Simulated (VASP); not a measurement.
# Sr3SnO (Pm-3m) in VASP: notebook, part 3 of 4

VASP 6.6.1. The steps go on from the part before.

## (5) Band structure, LDA

File POSCAR:

```
Sr3SnO
1.0
    5.1200000000      0.0000000000      0.0000000000
    0.0000000000      5.1200000000      0.0000000000
    0.0000000000      0.0000000000      5.1200000000
Sn Sr O
1 3 1
Direct
    0.0000000000      0.0000000000      0.0000000000
    0.5000000000      0.5000000000      0.0000000000
    0.5000000000      0.0000000000      0.5000000000
    0.0000000000      0.5000000000      0.5000000000
    0.5000000000      0.5000000000      0.5000000000
```

File INCAR.step1:

```
SYSTEM = Sr3SnO
ALGO = Normal
EDIFF = 1E-7
ENCUT = 520
ISIF = 2
ISMEAR = -1
LASPH = .True.
LCHARG = .True.
LREAL = .False.
LWAVE = .False.
NELM = 80
PREC = Accurate
SIGMA = 0.05
```

File KPOINTS.step1:

```
k-points
0
Gamma
  5 5 5
  0 0 0
```

File INCAR.step2:

```
SYSTEM = Sr3SnO
ALGO = Normal
EDIFF = 1E-7
ENCUT = 520
ICHARG = 11
ISIF = 2
ISMEAR = 0
LASPH = .True.
LCHARG = .False.
LREAL = .False.
LWAVE = .False.
NELM = 80
PREC = Accurate
SIGMA = 0.05
```

File KPOINTS.step2:

```
path GXMGRX,MR
20
line-mode
reciprocal
 0.0000000000  0.0000000000  0.0000000000  G
 0.0000000000  0.5000000000  0.0000000000  X

 0.0000000000  0.5000000000  0.0000000000  X
 0.5000000000  0.5000000000  0.0000000000  M

 0.5000000000  0.5000000000  0.0000000000  M
 0.0000000000  0.0000000000  0.0000000000  G

 0.0000000000  0.0000000000  0.0000000000  G
 0.5000000000  0.5000000000  0.5000000000  R

 0.5000000000  0.5000000000  0.5000000000  R
 0.0000000000  0.5000000000  0.0000000000  X

 0.5000000000  0.5000000000  0.0000000000  M
 0.5000000000  0.5000000000  0.5000000000  R
```

Potentials or basis: VASP PAW LDA potentials, release 64 (Sn_d, Sr_sv, O).

Launch:

```console
$ cat potpaw_LDA.64/Sn_d/POTCAR potpaw_LDA.64/Sr_sv/POTCAR potpaw_LDA.64/O/POTCAR > POTCAR
$ cp INCAR.step1 INCAR
$ cp KPOINTS.step1 KPOINTS
$ mpirun -np 1 vasp_std > vasp.out
$ cp INCAR.step2 INCAR
$ cp KPOINTS.step2 KPOINTS
$ mpirun -np 1 vasp_std > vasp.out
```

OUTCAR:

```text
SYSTEM = Sr3SnO
   EDIFF = 1E-7
   ENCUT = 520
   ICHARG = 11
   ISIF = 2
   ISMEAR = 0
   LASPH = .True.
   LREAL = .False.
   NELM = 80
   PREC = Accurate

 ion  position               nearest neighbor table
   1  0.000  0.000  0.000-   2 3.62   3 3.62   4 3.62   3 3.62   4 3.62   2 3.62   4 3.62   4 3.62
                             2 3.62   3 3.62   3 3.62   2 3.62
   2  0.500  0.500  0.000-   5 2.56   5 2.56   4 3.62   1 3.62   3 3.62   4 3.62   3 3.62   1 3.62
                             3 3.62   3 3.62   1 3.62   4 3.62   4 3.62   1 3.62
   3  0.500  0.000  0.500-   5 2.56   5 2.56   4 3.62   1 3.62   1 3.62   2 3.62   2 3.62   4 3.62
                             2 3.62   2 3.62   1 3.62   4 3.62   1 3.62   4 3.62
   4  0.000  0.500  0.500-   5 2.56   5 2.56   3 3.62   1 3.62   1 3.62   2 3.62   1 3.62   3 3.62
                             1 3.62   2 3.62   3 3.62   2 3.62   2 3.62   3 3.62
   5  0.500  0.500  0.500-   2 2.56   3 2.56   4 2.56   2 2.56   3 2.56   4 2.56

  LATTYP: Found a simple cubic cell.
 ALAT       =     5.1200000000

  Lattice vectors:

 A1 = (   5.1200000000,   0.0000000000,   0.0000000000)
 A2 = (   0.0000000000,   5.1200000000,   0.0000000000)
 A3 = (   0.0000000000,   0.0000000000,   5.1200000000)

Analysis of symmetry for initial positions (statically):
=====================================================================
 Subroutine PRICEL returns:
 Original cell was already a primitive cell.

 Routine SETGRP: Setting up the symmetry group for a
 simple cubic supercell.

 Subroutine GETGRP returns: Found 48 space group operations
 (whereof 48 operations were pure point group operations)
 out of a pool of 48 trial point group operations.

The static configuration has the point symmetry O_h .

Analysis of symmetry for dynamics (positions and initial velocities):
=====================================================================
 Subroutine PRICEL returns:
 Original cell was already a primitive cell.

[... 125 lines left out ...]
  Fermi-wavevector in a.u.,A,eV,Ry     =   1.177954  2.226010 18.879102  1.387575
  Thomas-Fermi vector in A             =   2.314291
   LORBIT       =      0    0 simple, 1 ext, 2 COOP (PROOUT), +10 PAW based schemes
   GGA     = CA    functional components
   LHFCALC =     F    Hartree Fock is set to
   AEXX    =    0.0000 exact exchange contribution
   IVDW    =     0    specifies the selected vdW correction
   LEPSILON=     F    determine dielectric tensor
   LRPA    =     F    only Hartree local field effects (RPA)
 non-spin polarized calculation
 Gauss-broadening in eV      SIGMA  =   0.05
  energy-cutoff  :      520.00
  volume of cell :      134.22
 maximum number of plane-waves:      3703
 NGX is ok and might be reduce to    40

 number of electron      50.0000011 magnetization

 Free energy of the ion-electron system (eV)
  ---------------------------------------------------
  ext. energy  EPLUGINS =         0.00000000
  ---------------------------------------------------
  free energy    TOTEN  =       -22.97356104 eV

  energy without entropy =      -22.97185804  energy(sigma->0) =      -22.97270954

 E-fermi :   4.2395     XC(G=0):  -9.6662

 val. band max:        4.2394075161   @ k =   0.0000   0.0526   0.0000
 cond. band min:       4.2507804371   @ k =   0.0789   0.0789   0.0000
 fundamental gap:      0.0113729210
 Fermi energy:         4.2395305573

 k-point     1 :       0.0000    0.0000    0.0000
  band No.  band energies     occupation
      1     -31.5103      2.00000
      2     -31.3778      2.00000
      3     -31.3778      2.00000
      4     -16.1877      2.00000
      5     -16.1877      2.00000
      6     -16.1877      2.00000
[... 781 lines left out ...]
     29       6.5567      0.00000
     30       6.8580      0.00000

 [... further k-points ...]

------------------------ aborting loop because EDIFF is reached ----------------------------------------

  FORCE on cell =-STRESS in cart. coord.  units (eV):
  Direction    XX          YY          ZZ          XY          YZ          ZX
  --------------------------------------------------------------------------------------
  -------------------------------------------------------------------------------------
  Total       -1.8404117     -1.8404117     -1.8404117      0.0000000      0.0000000     -0.0000000
  in kB      -21.9692725    -21.9692725    -21.9692725      0.0000000      0.0000000     -0.0000000
  external PRESSURE =     -21.9692725 kB  Pullay stress =       0.0000000 kB

 VOLUME and BASIS-vectors are now :
 -----------------------------------------------------------------------------
  energy-cutoff  :      520.00
  volume of cell :      134.22
      direct lattice vectors                 reciprocal lattice vectors
     5.120000000  0.000000000  0.000000000     0.195312500  0.000000000  0.000000000
     0.000000000  5.120000000  0.000000000     0.000000000  0.195312500  0.000000000
     0.000000000  0.000000000  5.120000000     0.000000000  0.000000000  0.195312500

 POSITION                                       TOTAL-FORCE (eV/Angst)
 -----------------------------------------------------------------------------------
      0.00000      0.00000      0.00000         0.000000      0.000000      0.000000
      2.56000      2.56000      0.00000         0.000000      0.000000      0.000000
      2.56000      0.00000      2.56000         0.000000      0.000000      0.000000
      0.00000      2.56000      2.56000         0.000000      0.000000      0.000000
      2.56000      2.56000      2.56000         0.000000      0.000000      0.000000
 -----------------------------------------------------------------------------------
    total drift:                               -0.000000      0.000000     -0.000000

  FREE ENERGIE OF THE ION-ELECTRON SYSTEM (eV)
  ---------------------------------------------------
  free  energy   TOTEN  =       -22.9735610395 eV

  energy  without entropy=      -22.9718580403  energy(sigma->0) =      -22.97270954
```

OUTCAR.step1:

```text
SYSTEM = Sr3SnO
   EDIFF = 1E-7
   ENCUT = 520
   ISIF = 2
   ISMEAR = -1
   LASPH = .True.
[... 550 lines left out ...]
      2.56000      0.00000      2.56000         0.000000      0.000000      0.000000
      0.00000      2.56000      2.56000         0.000000      0.000000      0.000000
      2.56000      2.56000      2.56000         0.000000      0.000000      0.000000
 -----------------------------------------------------------------------------------
    total drift:                                0.000000      0.000000     -0.000000

  FREE ENERGIE OF THE ION-ELECTRON SYSTEM (eV)
  ---------------------------------------------------
  free  energy   TOTEN  =       -24.0421615918 eV

  energy  without entropy=      -24.0394940335  energy(sigma->0) =      -24.04082781
```

OSZICAR.step1:

```text
N       E                     dE             d eps       ncg     rms          rms(c)
DAV:   1     0.489083668816E+03    0.48908E+03   -0.24041E+04   606   0.178E+03
DAV:   2     0.397711531269E+02   -0.44931E+03   -0.43018E+03   642   0.482E+02
DAV:   3    -0.223217228833E+02   -0.62093E+02   -0.60484E+02   848   0.156E+02
DAV:   4    -0.266426269573E+02   -0.43209E+01   -0.42996E+01   830   0.364E+01
DAV:   5    -0.268890745431E+02   -0.24645E+00   -0.24620E+00  1010   0.770E+00    0.284E+01
DAV:   6    -0.242172193486E+02    0.26719E+01   -0.17265E+01   678   0.142E+01    0.252E+01
DAV:   7    -0.241032422661E+02    0.11398E+00   -0.18318E+00   806   0.596E+00    0.131E+01
DAV:   8    -0.240439695359E+02    0.59273E-01   -0.27150E-01   864   0.316E+00    0.118E+00
DAV:   9    -0.240417847560E+02    0.21848E-02   -0.46363E-02   928   0.814E-01    0.330E-01
DAV:  10    -0.240423021769E+02   -0.51742E-03   -0.93550E-03   710   0.462E-01    0.167E-01
DAV:  11    -0.240421530307E+02    0.14915E-03   -0.16882E-03   768   0.159E-01    0.370E-02
DAV:  12    -0.240421673760E+02   -0.14345E-04   -0.20371E-04   864   0.594E-02    0.208E-02
DAV:  13    -0.240421613473E+02    0.60287E-05   -0.42709E-05   872   0.243E-02    0.890E-03
DAV:  14    -0.240421615827E+02   -0.23544E-06   -0.37362E-06   828   0.917E-03    0.315E-03
DAV:  15    -0.240421615918E+02   -0.91113E-08   -0.14248E-07   622   0.222E-03
   1 F= -.24042162E+02 E0= -.24040828E+02  d E =-.266756E-02
```

Run time: 5.3 min. Hardware: 1 thread of Intel Xeon Platinum 8488C (Sapphire Rapids), shared host; peak memory 0.52 GiB.

What came out:

| Property | Result |
| --- | --- |
| Band gap along the path | none (metal or under the smearing width) |

Levels at the corners of the path, in eV from the Fermi level:
| point | band 22 | band 23 | band 24 | band 25 | band 26 | band 27 | band 28 | band 29 |
| --- | --- | --- | --- | --- | --- | --- | --- | --- |
| Γ | -3.59 | -0.23 | -0.23 | 0.10 | 0.10 | 0.10 | 0.45 | 0.45 |
| X | -3.72 | -2.94 | -0.87 | -0.87 | 0.94 | 1.10 | 2.17 | 2.32 |
| X | -3.72 | -2.94 | -0.87 | -0.87 | 0.94 | 1.10 | 2.17 | 2.32 |
| M | -3.86 | -2.00 | -2.00 | -1.17 | 1.54 | 2.12 | 2.12 | 2.16 |
| M | -3.86 | -2.00 | -2.00 | -1.17 | 1.54 | 2.12 | 2.12 | 2.16 |
| Γ | -3.59 | -0.23 | -0.23 | 0.10 | 0.10 | 0.10 | 0.45 | 0.45 |
| Γ | -3.59 | -0.23 | -0.23 | 0.10 | 0.10 | 0.10 | 0.45 | 0.45 |
| R | -5.06 | -1.04 | -1.04 | -1.04 | 0.77 | 0.77 | 0.77 | 2.70 |
| R | -5.06 | -1.04 | -1.04 | -1.04 | 0.77 | 0.77 | 0.77 | 2.70 |
| X | -3.72 | -2.94 | -0.87 | -0.87 | 0.94 | 1.10 | 2.17 | 2.32 |
| M | -3.86 | -2.00 | -2.00 | -1.17 | 1.54 | 2.12 | 2.12 | 2.16 |
| R | -5.06 | -1.04 | -1.04 | -1.04 | 0.77 | 0.77 | 0.77 | 2.70 |

Caveat: the log is that of the step along the path at fixed density, whose energy, stress, charges and moments have no meaning; spin-orbit coupling is left out, which moves the levels of the heavy elements.

(Part 3 of 4 ends here.)
